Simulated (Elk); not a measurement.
**Band table of PrSb**

```yaml
crystal:
  lattice:
    - [0.00000, 3.18050, 3.18050]
    - [3.18050, 0.00000, 3.18050]
    - [3.18050, 3.18050, 0.00000]
  atoms:
    - { symbol: Pr, position: [0.00000, 0.00000, 0.00000] }
    - { symbol: Sb, position: [0.50000, 0.50000, 0.50000] }
```

Atoms are numbered in the order listed.

The cell comes from COD entry 1537611, which wasn't checked; take it as a given geometry.

Semilocal functionals without a Hubbard term describe localised f shells poorly; where the shell is localised, the real material differs.

Runs of this kind can end on a higher state of the open shell or of the magnetic order, so this needn't be the ground state of the method.

No spin–orbit coupling, which matters for the heavy atoms here.

Method: Elk 11.2.3 with local patches, DFT, PBE, all-electron APW+lo, Dirac cores, scalar-relativistic bands.

Numerical set-up: a Γ-centred 8×8×8 k mesh, Fermi–Dirac smearing of 0.0816 eV, R·Kmax = 8 on the mean sphere radius, lmax = 10, spin-polarised from start moments Pr1 up, ending with a cell moment of 2.00 μB; no run of a second program bears this one out, and levels, gaps and moments can depend on Elk's basis and start.

Path points, in fractions of the reciprocal vectors: Γ (0.000, 0.000, 0.000), X (0.500, 0.000, 0.500), U (0.625, 0.250, 0.625), K (0.375, 0.375, 0.750), L (0.500, 0.500, 0.500), W (0.500, 0.250, 0.750). Levels in eV from the Fermi level, spin up; bands 7 to 29, counted from the lowest band of the run. The gap is zero.

```
# k(1/Å) point b7 b8 b9 b10 b11 b12 b13 b14 b15 b16 b17 b18 b19 b20 b21 b22 b23 b24 b25 b26 b27 b28 b29
0.000 Γ -17.88 -17.88 -17.88 -9.19 -0.55 -0.55 -0.55 -0.04 0.15 0.15 0.15 1.22 1.22 1.22 1.75 1.75 1.75 1.95 1.95 4.03 6.86 12.91 12.91
0.047 - -17.88 -17.88 -17.88 -9.18 -0.57 -0.55 -0.55 -0.05 0.15 0.15 0.15 1.19 1.19 1.21 1.46 1.81 1.81 1.95 2.23 4.09 6.88 12.65 12.65
0.094 - -17.88 -17.88 -17.88 -9.16 -0.65 -0.56 -0.56 -0.05 0.14 0.14 0.15 1.11 1.11 1.13 1.18 1.94 1.94 1.97 2.55 4.28 6.96 12.26 12.26
0.141 - -17.89 -17.88 -17.88 -9.12 -0.77 -0.57 -0.57 -0.05 0.14 0.14 0.14 0.84 1.02 1.02 1.12 1.99 2.12 2.12 2.81 4.59 7.08 11.87 11.87
0.188 - -17.90 -17.88 -17.88 -9.06 -0.95 -0.59 -0.59 -0.05 0.13 0.13 0.14 0.62 0.94 0.94 1.05 2.02 2.32 2.32 3.00 5.03 7.25 11.49 11.49
0.235 - -17.91 -17.89 -17.89 -9.00 -1.17 -0.61 -0.61 -0.05 0.12 0.12 0.13 0.47 0.87 0.87 0.97 2.06 2.54 2.54 3.16 5.54 7.45 11.13 11.13
0.282 - -17.92 -17.89 -17.89 -8.92 -1.41 -0.63 -0.63 -0.06 0.11 0.11 0.12 0.36 0.82 0.82 0.88 2.11 2.76 2.76 3.29 6.11 7.69 10.71 10.79
0.329 - -17.93 -17.90 -17.90 -8.84 -1.65 -0.65 -0.65 -0.07 0.10 0.10 0.12 0.28 0.78 0.78 0.78 2.17 2.99 2.99 3.42 6.70 7.96 10.13 10.47
0.376 - -17.95 -17.90 -17.90 -8.76 -1.86 -0.67 -0.67 -0.07 0.09 0.09 0.11 0.23 0.68 0.75 0.75 2.23 3.21 3.21 3.55 7.31 8.25 9.55 10.19
0.423 - -17.96 -17.91 -17.91 -8.68 -2.05 -0.69 -0.69 -0.08 0.09 0.09 0.10 0.19 0.58 0.74 0.74 2.29 3.43 3.43 3.68 7.90 8.57 8.99 9.96
0.470 - -17.98 -17.91 -17.91 -8.61 -2.19 -0.71 -0.71 -0.10 0.08 0.08 0.09 0.16 0.49 0.73 0.73 2.36 3.63 3.63 3.82 8.23 8.68 8.89 9.78
0.517 - -17.99 -17.92 -17.92 -8.55 -2.29 -0.72 -0.72 -0.12 0.07 0.08 0.08 0.14 0.40 0.72 0.72 2.43 3.80 3.80 3.96 7.79 9.11 9.22 9.66
0.564 - -18.01 -17.93 -17.93 -8.50 -2.35 -0.73 -0.73 -0.14 0.07 0.07 0.07 0.12 0.33 0.73 0.73 2.50 3.94 3.94 4.11 7.27 9.55 9.56 9.61
0.611 - -18.02 -17.93 -17.93 -8.46 -2.36 -0.73 -0.73 -0.16 0.06 0.07 0.07 0.11 0.27 0.74 0.74 2.57 4.04 4.04 4.26 6.77 9.64 9.64 9.87
0.659 - -18.03 -17.94 -17.94 -8.44 -2.32 -0.74 -0.74 -0.19 0.05 0.07 0.07 0.09 0.22 0.75 0.75 2.64 4.11 4.11 4.40 6.30 9.74 9.74 10.13
0.706 - -18.05 -17.94 -17.94 -8.43 -2.26 -0.74 -0.74 -0.22 0.04 0.07 0.07 0.08 0.18 0.77 0.77 2.70 4.14 4.14 4.53 5.87 9.92 9.92 10.21
0.753 - -18.06 -17.95 -17.95 -8.43 -2.16 -0.73 -0.73 -0.26 0.04 0.07 0.07 0.07 0.15 0.79 0.79 2.76 4.15 4.15 4.62 5.52 10.17 10.17 10.19
0.800 - -18.06 -17.95 -17.95 -8.43 -2.06 -0.73 -0.73 -0.29 0.04 0.07 0.08 0.08 0.13 0.81 0.81 2.81 4.14 4.14 4.63 5.29 10.11 10.48 10.48
0.847 - -18.07 -17.95 -17.95 -8.44 -1.96 -0.73 -0.73 -0.31 0.03 0.06 0.08 0.08 0.12 0.83 0.83 2.85 4.11 4.11 4.50 5.24 10.01 10.85 10.85
0.894 - -18.08 -17.96 -17.96 -8.45 -1.87 -0.72 -0.72 -0.33 0.03 0.06 0.08 0.08 0.11 0.84 0.84 2.88 4.09 4.09 4.34 5.26 9.91 11.16 11.25
0.941 - -18.08 -17.96 -17.96 -8.45 -1.81 -0.72 -0.72 -0.35 0.03 0.06 0.08 0.08 0.11 0.85 0.85 2.90 4.08 4.08 4.22 5.30 9.85 11.22 11.65
0.988 X -18.08 -17.96 -17.96 -8.45 -1.79 -0.72 -0.72 -0.35 0.03 0.06 0.08 0.08 0.10 0.85 0.85 2.90 4.07 4.07 4.18 5.31 9.82 11.25 11.80
1.031 - -18.08 -17.96 -17.96 -8.45 -1.79 -0.77 -0.73 -0.32 0.03 0.06 0.08 0.08 0.10 0.83 0.86 2.95 4.06 4.07 4.21 5.32 9.79 11.15 11.74
1.075 - -18.08 -17.96 -17.96 -8.43 -1.79 -0.89 -0.75 -0.27 0.03 0.06 0.08 0.08 0.10 0.77 0.88 3.07 4.04 4.08 4.27 5.36 9.69 10.93 11.60
1.119 - -18.07 -17.97 -17.95 -8.41 -1.78 -1.05 -0.79 -0.21 0.03 0.06 0.08 0.08 0.10 0.68 0.93 3.27 4.00 4.08 4.35 5.43 9.54 10.67 11.44
1.162 - -18.07 -17.98 -17.95 -8.38 -1.78 -1.24 -0.84 -0.16 0.03 0.05 0.08 0.08 0.10 0.59 0.99 3.51 3.94 4.08 4.42 5.55 9.37 10.39 11.29
1.206 - -18.07 -17.99 -17.95 -8.34 -1.77 -1.44 -0.91 -0.12 0.03 0.05 0.08 0.09 0.10 0.50 1.09 3.79 3.87 4.09 4.46 5.73 9.18 10.10 11.16
1.250 - -18.06 -18.00 -17.94 -8.29 -1.76 -1.65 -0.98 -0.09 0.03 0.05 0.08 0.09 0.10 0.43 1.21 3.78 4.09 4.10 4.47 5.97 8.99 9.82 11.05
1.293 - -18.05 -18.01 -17.93 -8.24 -1.86 -1.75 -1.07 -0.06 0.03 0.05 0.08 0.09 0.10 0.36 1.37 3.68 4.09 4.43 4.44 6.22 8.81 9.56 10.97
1.337 U -18.05 -18.02 -17.93 -8.19 -2.06 -1.73 -1.15 -0.05 0.03 0.04 0.08 0.09 0.11 0.31 1.55 3.57 4.08 4.38 4.77 6.46 8.64 9.34 10.91
1.384 - -18.04 -18.02 -17.93 -8.18 -2.12 -1.72 -1.19 -0.04 0.03 0.04 0.08 0.09 0.11 0.29 1.64 3.52 4.06 4.37 4.86 6.58 8.60 9.29 10.88
1.430 - -18.04 -18.02 -17.93 -8.16 -2.18 -1.71 -1.24 -0.03 0.03 0.04 0.08 0.10 0.11 0.27 1.77 3.44 4.01 4.37 4.89 6.79 8.58 9.25 10.80
1.477 - -18.05 -18.01 -17.93 -8.15 -2.23 -1.69 -1.31 -0.02 0.02 0.05 0.08 0.10 0.11 0.25 1.94 3.32 3.96 4.39 4.87 7.04 8.60 9.22 10.61
1.523 - -18.05 -18.01 -17.93 -8.13 -2.27 -1.66 -1.37 -0.02 0.02 0.05 0.07 0.11 0.11 0.24 2.13 3.16 3.92 4.41 4.85 7.29 8.69 9.20 10.32
1.570 - -18.05 -18.00 -17.93 -8.12 -2.30 -1.64 -1.42 -0.01 0.01 0.05 0.07 0.11 0.11 0.22 2.34 2.98 3.90 4.43 4.82 7.48 8.85 9.19 9.97
1.616 - -18.05 -18.00 -17.94 -8.12 -2.32 -1.62 -1.46 0.00 0.01 0.05 0.07 0.11 0.11 0.22 2.54 2.78 3.88 4.44 4.80 7.57 9.05 9.21 9.65
1.663 - -18.05 -18.00 -17.94 -8.12 -2.32 -1.62 -1.46 0.00 0.01 0.05 0.07 0.11 0.11 0.22 2.54 2.78 3.88 4.44 4.80 7.57 9.05 9.21 9.65
1.709 - -18.05 -18.00 -17.93 -8.12 -2.30 -1.64 -1.42 -0.01 0.01 0.05 0.07 0.11 0.11 0.22 2.34 2.98 3.90 4.43 4.82 7.48 8.85 9.19 9.97
1.756 - -18.05 -18.01 -17.93 -8.13 -2.27 -1.66 -1.37 -0.02 0.02 0.05 0.07 0.11 0.11 0.24 2.13 3.16 3.92 4.41 4.85 7.29 8.69 9.20 10.32
1.802 - -18.05 -18.01 -17.93 -8.15 -2.23 -1.69 -1.31 -0.02 0.02 0.05 0.08 0.10 0.11 0.25 1.94 3.32 3.96 4.39 4.87 7.04 8.60 9.22 10.61
1.849 - -18.04 -18.02 -17.93 -8.16 -2.18 -1.71 -1.24 -0.03 0.03 0.04 0.08 0.10 0.11 0.27 1.77 3.44 4.01 4.37 4.89 6.79 8.58 9.25 10.80
1.895 - -18.04 -18.02 -17.93 -8.18 -2.12 -1.72 -1.19 -0.04 0.03 0.04 0.08 0.09 0.11 0.30 1.64 3.52 4.06 4.37 4.86 6.58 8.60 9.29 10.88
1.942 K -18.05 -18.02 -17.93 -8.19 -2.06 -1.73 -1.15 -0.05 0.03 0.04 0.08 0.09 0.11 0.31 1.55 3.57 4.08 4.38 4.77 6.46 8.64 9.34 10.91
1.990 - -18.04 -18.03 -17.92 -8.14 -2.27 -1.71 -1.25 -0.03 0.03 0.04 0.09 0.09 0.11 0.27 1.78 3.44 4.06 4.30 5.16 6.65 8.49 9.20 10.87
2.037 - -18.04 -18.03 -17.91 -8.10 -2.45 -1.68 -1.33 -0.02 0.03 0.03 0.09 0.10 0.11 0.23 2.03 3.30 4.03 4.20 5.56 6.70 8.36 9.21 10.86
2.085 - -18.05 -18.02 -17.91 -8.06 -2.60 -1.65 -1.41 -0.01 0.03 0.03 0.09 0.10 0.12 0.21 2.31 3.16 3.99 4.09 5.97 6.61 8.26 9.38 10.86
2.132 - -18.06 -18.00 -17.90 -8.04 -2.72 -1.61 -1.47 0.00 0.02 0.04 0.10 0.10 0.12 0.19 2.60 3.01 3.94 3.98 6.38 6.41 8.19 9.66 10.47
2.180 - -18.06 -17.99 -17.89 -8.03 -2.80 -1.56 -1.51 0.00 0.01 0.04 0.10 0.11 0.12 0.18 2.86 2.89 3.86 3.87 6.17 6.78 8.16 9.96 10.05
2.228 - -18.06 -17.98 -17.89 -8.04 -2.84 -1.54 -1.50 0.00 0.01 0.04 0.11 0.12 0.13 0.17 2.71 3.15 3.74 3.78 5.93 7.15 8.17 9.63 10.22
2.275 - -18.06 -17.97 -17.88 -8.08 -2.84 -1.55 -1.43 -0.01 0.01 0.04 0.11 0.13 0.14 0.17 2.56 3.32 3.67 3.68 5.75 7.44 8.20 9.27 10.33
2.323 - -18.06 -17.96 -17.88 -8.13 -2.78 -1.54 -1.36 -0.02 0.02 0.04 0.11 0.14 0.15 0.17 2.41 3.32 3.58 3.67 5.68 7.55 8.25 9.09 10.25
2.370 - -18.05 -17.95 -17.87 -8.20 -2.69 -1.51 -1.28 -0.03 0.03 0.05 0.12 0.15 0.16 0.18 2.27 3.21 3.46 3.66 5.76 7.37 8.32 9.19 10.02
2.418 - -18.04 -17.94 -17.87 -8.29 -2.56 -1.45 -1.19 -0.04 0.03 0.06 0.12 0.17 0.18 0.19 2.13 3.06 3.34 3.56 5.96 7.00 8.38 9.48 9.70
2.466 - -18.03 -17.93 -17.87 -8.39 -2.39 -1.39 -1.10 -0.04 0.04 0.06 0.13 0.19 0.20 0.21 2.00 2.90 3.21 3.42 6.20 6.56 8.41 9.38 9.85
2.513 - -18.01 -17.92 -17.87 -8.49 -2.20 -1.30 -1.00 -0.05 0.05 0.07 0.13 0.22 0.23 0.24 1.88 2.72 3.08 3.26 6.09 6.39 8.40 9.15 10.24
2.561 - -17.99 -17.91 -17.87 -8.60 -1.98 -1.20 -0.91 -0.05 0.06 0.08 0.14 0.25 0.27 0.28 1.77 2.54 2.95 3.11 5.61 6.44 8.30 9.09 10.65
2.609 - -17.98 -17.91 -17.87 -8.70 -1.74 -1.09 -0.83 -0.05 0.07 0.09 0.14 0.30 0.33 0.33 1.66 2.35 2.81 2.97 5.14 6.30 8.14 9.25 10.78
2.656 - -17.96 -17.90 -17.87 -8.81 -1.50 -0.98 -0.75 -0.05 0.08 0.10 0.14 0.35 0.40 0.41 1.56 2.18 2.67 2.85 4.67 6.01 7.92 9.60 10.89
2.704 - -17.94 -17.89 -17.87 -8.90 -1.27 -0.87 -0.69 -0.05 0.09 0.11 0.14 0.43 0.50 0.51 1.48 2.01 2.53 2.73 4.22 5.64 7.69 10.05 11.08
2.751 - -17.92 -17.89 -17.87 -8.98 -1.05 -0.77 -0.64 -0.05 0.11 0.12 0.14 0.54 0.62 0.63 1.40 1.87 2.38 2.62 3.77 5.25 7.46 10.56 11.33
2.799 - -17.91 -17.88 -17.87 -9.06 -0.86 -0.69 -0.60 -0.05 0.12 0.13 0.15 0.68 0.76 0.80 1.34 1.75 2.23 2.51 3.35 4.87 7.26 11.10 11.63
2.847 - -17.89 -17.88 -17.87 -9.11 -0.72 -0.63 -0.58 -0.05 0.13 0.14 0.15 0.86 0.90 1.01 1.29 1.66 2.08 2.38 2.94 4.53 7.09 11.64 11.95
2.894 - -17.88 -17.88 -17.88 -9.16 -0.62 -0.59 -0.56 -0.05 0.14 0.14 0.15 1.04 1.05 1.25 1.25 1.63 1.93 2.23 2.56 4.26 6.96 12.15 12.30
2.942 - -17.88 -17.88 -17.88 -9.18 -0.57 -0.56 -0.55 -0.05 0.15 0.15 0.15 1.17 1.18 1.23 1.52 1.67 1.81 2.07 2.20 4.09 6.89 12.62 12.66
2.990 Γ -17.88 -17.88 -17.88 -9.19 -0.55 -0.55 -0.55 -0.04 0.15 0.15 0.15 1.22 1.22 1.22 1.75 1.75 1.75 1.95 1.95 4.03 6.86 12.91 12.91
3.035 - -17.88 -17.88 -17.88 -9.18 -0.57 -0.56 -0.56 -0.05 0.15 0.15 0.15 1.16 1.21 1.21 1.61 1.61 1.78 2.13 2.13 4.08 6.88 12.61 12.79
3.080 - -17.88 -17.88 -17.88 -9.16 -0.61 -0.57 -0.57 -0.05 0.14 0.14 0.15 1.01 1.15 1.15 1.48 1.48 1.85 2.41 2.41 4.24 6.95 12.16 12.54
3.125 - -17.89 -17.88 -17.88 -9.12 -0.69 -0.61 -0.61 -0.05 0.14 0.14 0.15 0.84 1.01 1.01 1.46 1.46 1.91 2.71 2.71 4.47 7.06 11.71 12.24
3.170 - -17.91 -17.88 -17.88 -9.07 -0.81 -0.65 -0.65 -0.05 0.13 0.13 0.15 0.67 0.85 0.85 1.50 1.50 1.97 3.03 3.03 4.75 7.21 11.26 11.91
3.215 - -17.92 -17.88 -17.88 -9.00 -0.97 -0.71 -0.71 -0.05 0.12 0.12 0.15 0.52 0.69 0.69 1.57 1.57 2.02 3.36 3.36 5.06 7.40 10.83 11.54
3.260 - -17.94 -17.88 -17.88 -8.92 -1.17 -0.78 -0.78 -0.05 0.11 0.11 0.15 0.41 0.56 0.56 1.67 1.67 2.07 3.70 3.70 5.39 7.60 10.46 11.16
3.305 - -17.96 -17.88 -17.88 -8.83 -1.39 -0.86 -0.86 -0.05 0.09 0.09 0.15 0.33 0.45 0.45 1.78 1.78 2.13 4.05 4.05 5.71 7.79 10.17 10.78
3.350 - -17.98 -17.88 -17.88 -8.74 -1.64 -0.96 -0.96 -0.06 0.08 0.08 0.16 0.27 0.36 0.36 1.90 1.90 2.19 4.41 4.41 5.98 7.96 10.01 10.38
3.395 - -18.00 -17.88 -17.88 -8.63 -1.89 -1.06 -1.06 -0.05 0.07 0.07 0.16 0.23 0.30 0.30 2.04 2.04 2.26 4.77 4.77 6.17 8.10 9.99 9.99
3.440 - -18.03 -17.88 -17.88 -8.52 -2.14 -1.16 -1.16 -0.05 0.06 0.06 0.16 0.20 0.24 0.24 2.19 2.19 2.35 5.14 5.14 6.23 8.26 9.61 9.61
3.485 - -18.05 -17.88 -17.88 -8.40 -2.38 -1.26 -1.26 -0.05 0.05 0.05 0.16 0.18 0.20 0.20 2.34 2.34 2.44 5.50 5.50 6.14 8.50 9.24 9.24
3.530 - -18.07 -17.88 -17.88 -8.29 -2.61 -1.35 -1.35 -0.05 0.04 0.04 0.16 0.16 0.17 0.17 2.50 2.50 2.56 5.85 5.85 5.94 8.82 8.89 8.89
3.575 - -18.09 -17.88 -17.88 -8.17 -2.83 -1.43 -1.43 -0.04 0.04 0.04 0.15 0.16 0.16 0.16 2.66 2.66 2.69 5.67 6.19 6.19 8.57 8.57 9.20
3.620 - -18.11 -17.88 -17.88 -8.07 -3.02 -1.51 -1.51 -0.04 0.03 0.03 0.14 0.14 0.14 0.16 2.82 2.82 2.83 5.37 6.50 6.50 8.29 8.29 9.61
3.665 - -18.12 -17.88 -17.88 -7.97 -3.18 -1.57 -1.57 -0.03 0.02 0.02 0.13 0.13 0.13 0.16 2.96 2.96 3.00 5.06 6.78 6.78 8.05 8.05 10.03
3.710 - -18.13 -17.88 -17.88 -7.89 -3.32 -1.62 -1.62 -0.03 0.02 0.02 0.12 0.12 0.13 0.16 3.09 3.09 3.18 4.76 6.98 6.98 7.89 7.89 10.46
3.755 - -18.14 -17.88 -17.88 -7.83 -3.42 -1.65 -1.65 -0.03 0.02 0.02 0.11 0.11 0.13 0.16 3.19 3.19 3.38 4.47 7.09 7.09 7.81 7.81 10.84
3.800 - -18.15 -17.88 -17.88 -7.79 -3.48 -1.67 -1.67 -0.02 0.02 0.02 0.11 0.11 0.13 0.16 3.25 3.25 3.59 4.21 7.12 7.12 7.82 7.82 11.14
3.845 L -18.15 -17.88 -17.88 -7.78 -3.50 -1.68 -1.68 -0.02 0.02 0.02 0.11 0.11 0.13 0.16 3.27 3.27 3.72 4.07 7.12 7.12 7.83 7.83 11.25
3.892 - -18.15 -17.88 -17.88 -7.79 -3.49 -1.68 -1.68 -0.02 0.02 0.02 0.11 0.11 0.13 0.16 3.24 3.27 3.70 4.12 7.06 7.07 7.88 7.88 11.11
3.938 - -18.14 -17.89 -17.88 -7.80 -3.45 -1.67 -1.66 -0.02 0.02 0.02 0.11 0.11 0.13 0.16 3.15 3.27 3.67 4.26 6.92 6.94 8.00 8.02 10.83
3.985 - -18.14 -17.89 -17.88 -7.82 -3.39 -1.67 -1.64 -0.02 0.02 0.02 0.10 0.11 0.13 0.16 3.04 3.24 3.63 4.45 6.73 6.79 8.16 8.20 10.52
4.031 - -18.13 -17.90 -17.89 -7.85 -3.31 -1.66 -1.61 -0.01 0.02 0.02 0.10 0.11 0.13 0.16 2.95 3.19 3.60 4.66 6.52 6.64 8.34 8.38 10.24
4.078 - -18.12 -17.91 -17.89 -7.88 -3.21 -1.65 -1.58 -0.01 0.02 0.02 0.10 0.11 0.12 0.17 2.86 3.11 3.61 4.86 6.28 6.51 8.53 8.55 9.99
4.124 - -18.12 -17.93 -17.90 -7.92 -3.10 -1.64 -1.54 -0.01 0.01 0.03 0.09 0.11 0.12 0.17 2.79 3.00 3.63 5.03 6.01 6.44 8.70 8.73 9.77
4.171 - -18.10 -17.94 -17.90 -7.96 -2.97 -1.64 -1.51 -0.01 0.01 0.03 0.09 0.11 0.12 0.18 2.74 2.88 3.68 5.12 5.72 6.47 8.84 8.93 9.60
4.218 - -18.09 -17.96 -17.91 -8.00 -2.82 -1.63 -1.48 0.00 0.01 0.04 0.08 0.11 0.12 0.19 2.71 2.77 3.73 5.11 5.42 6.62 8.94 9.13 9.47
4.264 - -18.08 -17.97 -17.92 -8.04 -2.67 -1.62 -1.46 0.00 0.01 0.04 0.08 0.11 0.12 0.20 2.69 2.70 3.78 5.04 5.11 6.87 9.01 9.33 9.36
4.311 - -18.07 -17.98 -17.92 -8.08 -2.51 -1.62 -1.45 0.00 0.00 0.05 0.07 0.11 0.11 0.21 2.63 2.70 3.83 4.80 4.94 7.17 9.06 9.29 9.49
4.357 - -18.05 -18.00 -17.93 -8.11 -2.36 -1.62 -1.46 0.00 0.00 0.05 0.07 0.11 0.11 0.22 2.61 2.71 3.88 4.51 4.82 7.50 9.08 9.23 9.58
4.404 - -18.04 -18.01 -17.94 -8.14 -2.21 -1.61 -1.48 0.00 0.00 0.06 0.07 0.11 0.11 0.22 2.63 2.72 3.89 4.26 4.72 7.85 9.08 9.20 9.57
4.450 - -18.03 -18.01 -17.95 -8.15 -2.07 -1.61 -1.53 0.00 0.00 0.06 0.06 0.11 0.11 0.22 2.68 2.74 3.83 4.12 4.64 8.19 9.08 9.18 9.44
4.497 - -18.02 -18.02 -17.96 -8.17 -1.96 -1.61 -1.58 0.00 0.00 0.06 0.06 0.10 0.11 0.22 2.73 2.75 3.71 4.08 4.59 8.52 9.07 9.17 9.23
4.543 W -18.02 -18.02 -17.96 -8.17 -1.91 -1.61 -1.61 0.00 0.00 0.06 0.06 0.10 0.11 0.22 2.76 2.76 3.66 4.08 4.57 8.71 9.07 9.07 9.17
4.588 - -18.03 -18.01 -17.96 -8.18 -1.89 -1.66 -1.56 -0.01 0.01 0.06 0.06 0.10 0.11 0.23 2.52 2.99 3.65 4.08 4.58 8.34 8.98 9.19 9.54
4.633 - -18.04 -18.00 -17.96 -8.20 -1.82 -1.69 -1.50 -0.02 0.02 0.06 0.06 0.10 0.11 0.24 2.27 3.20 3.63 4.07 4.59 7.80 8.94 9.34 10.04
4.678 - -18.04 -17.99 -17.96 -8.22 -1.72 -1.71 -1.43 -0.04 0.02 0.05 0.07 0.10 0.10 0.27 2.03 3.40 3.60 4.07 4.61 7.27 8.94 9.52 10.52
4.723 - -18.05 -17.99 -17.96 -8.26 -1.74 -1.57 -1.35 -0.05 0.02 0.05 0.07 0.10 0.10 0.30 1.80 3.55 3.57 4.08 4.62 6.76 8.99 9.72 10.95
4.768 - -18.06 -17.98 -17.96 -8.30 -1.76 -1.41 -1.26 -0.08 0.03 0.05 0.08 0.09 0.10 0.35 1.58 3.49 3.72 4.07 4.62 6.30 9.08 9.94 11.29
4.813 - -18.07 -17.97 -17.96 -8.34 -1.77 -1.23 -1.16 -0.11 0.03 0.05 0.08 0.09 0.10 0.42 1.37 3.41 3.84 4.07 4.58 5.91 9.21 10.18 11.55
4.858 - -18.07 -17.97 -17.96 -8.38 -1.78 -1.07 -1.06 -0.15 0.03 0.06 0.08 0.09 0.10 0.50 1.19 3.32 3.93 4.07 4.51 5.63 9.37 10.43 11.56
4.903 - -18.07 -17.96 -17.96 -8.41 -1.78 -0.95 -0.92 -0.20 0.03 0.06 0.08 0.09 0.10 0.61 1.05 3.19 3.99 4.07 4.39 5.45 9.53 10.68 11.58
4.948 - -18.08 -17.96 -17.96 -8.43 -1.79 -0.85 -0.81 -0.26 0.03 0.06 0.08 0.08 0.10 0.72 0.94 3.06 4.04 4.07 4.28 5.36 9.68 10.93 11.64
4.992 - -18.08 -17.96 -17.96 -8.45 -1.79 -0.76 -0.74 -0.32 0.03 0.06 0.08 0.08 0.10 0.81 0.87 2.95 4.06 4.07 4.21 5.32 9.79 11.14 11.74
5.037 X -18.08 -17.96 -17.96 -8.45 -1.79 -0.72 -0.72 -0.35 0.03 0.06 0.08 0.08 0.10 0.85 0.85 2.90 4.07 4.07 4.18 5.31 9.82 11.25 11.80
```

Cost: the Elk run behind this (2 atoms in its input) needed 3.6 min on one thread of Arm Neoverse V2. Command: `OMP_NUM_THREADS=1 elk`. The host was shared with other jobs, which can slow a run.
